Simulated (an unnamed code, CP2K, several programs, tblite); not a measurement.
Energy against volume for SrBi2O6 (started from an entry of an open crystallographic database), at fixed shape and fractional coordinates, computed by several methods (PBE and r2SCAN, where shown, with plane waves in the unnamed code); the cell shown is that of r2SCAN. With free coordinates or axes held, a curve is too stiff, and on another method's shape its minimum isn't the method's own volume. It is trigonal, P-31m (No. 162); a = 5.571 Å, c = 5.365 Å in the conventional setting, 16.02 Å³ an atom. Around Sr lie 6 O at 2.56 Å; around Bi lie 6 O at 2.11 Å; around O lie 2 Bi at 2.11 Å and 1 Sr at 2.56 Å. Spin-unpolarised throughout; all numbers are computed. Energies count from each curve's lowest point; fits are third-order Birch-Murnaghan.

```yaml
crystal:
  lattice:
    - [5.57135, 0.00000, 0.00000]
    - [-2.78567, 4.82493, 0.00000]
    - [0.00000, 0.00000, 5.36519]
  atoms:
    - { symbol: Sr, position: [0.00000, 0.00000, 0.00000] }
    - { symbol: Bi, position: [0.33333, 0.66667, 0.50000] }
    - { symbol: Bi, position: [0.66667, 0.33333, 0.50000] }
    - { symbol: O, position: [0.62955, 0.00000, 0.28299] }
    - { symbol: O, position: [0.00000, 0.62955, 0.28299] }
    - { symbol: O, position: [0.37045, 0.37045, 0.28299] }
    - { symbol: O, position: [0.00000, 0.37045, 0.71701] }
    - { symbol: O, position: [0.37045, 0.00000, 0.71701] }
    - { symbol: O, position: [0.62955, 0.62955, 0.71701] }
```

GFN2-xTB (tblite), on the shape of the cell shown, as a cluster of 72 atoms at the zone centre:

| V (Å³/atom) | E (meV/atom) |
| --- | --- |
| 14.102 | 0.00 |
| 15.063 | 9.63 |
| 16.025 | 51.49 |
| 16.986 | 108.78 |
| 17.948 | 176.18 |

This method gives a far smaller gap than DFT in a full basis, or none.
The lowest point is an end point, so the minimum isn't bracketed.

PBE/DZVP (CP2K), on the shape of the cell shown:
```tsv
V (Å³/atom)	E (meV/atom)
14.102	261.16
15.063	113.19
16.025	31.52
16.986	0.00
17.948	3.55
```
V₀ = 17.34 Å³ an atom and B₀ = 96 GPa.

PBE/SZV (CP2K), on the shape of the cell shown:
```
V (Å³/atom)  E (meV/atom)
     14.102        533.05
     15.063        301.49
     16.025        147.18
     16.986         52.40
     17.948          0.00
```
The lowest point is an end point, so the minimum isn't bracketed.

light PBE (260 eV, its own mesh), on the shape of the cell shown:
```csv
V (Å³/atom),E (meV/atom)
14.743,102.74
15.384,63.31
16.025,32.93
16.666,3.82
17.307,0.00
17.948,31.88
```
The points scatter about a smooth fit, as a low cutoff and a light mesh can make them, so no fit is quoted.

PBE, on the shape of its own relaxed cell:
```csv
V (Å³/atom),E (meV/atom)
15.633,22.55
16.132,5.34
16.631,0.00
17.130,4.63
17.629,17.56
```
V₀ = 16.63 Å³ an atom and B₀ = 106 GPa.

Spin-orbit coupling is left out; in compounds of Pb, Bi, Tl or Hg it can lower a gap by up to about 1 eV, split its edges or invert the bands.

Wall times, where recorded: PBE single point in the unnamed code (11 runs, 9 atoms), 0.88 to 5.8 s each on 2 threads. They ran on Arm Neoverse V1. Each time covers all that its run computed. The hosts were shared, so the times are rough. The unnamed code was a development build.
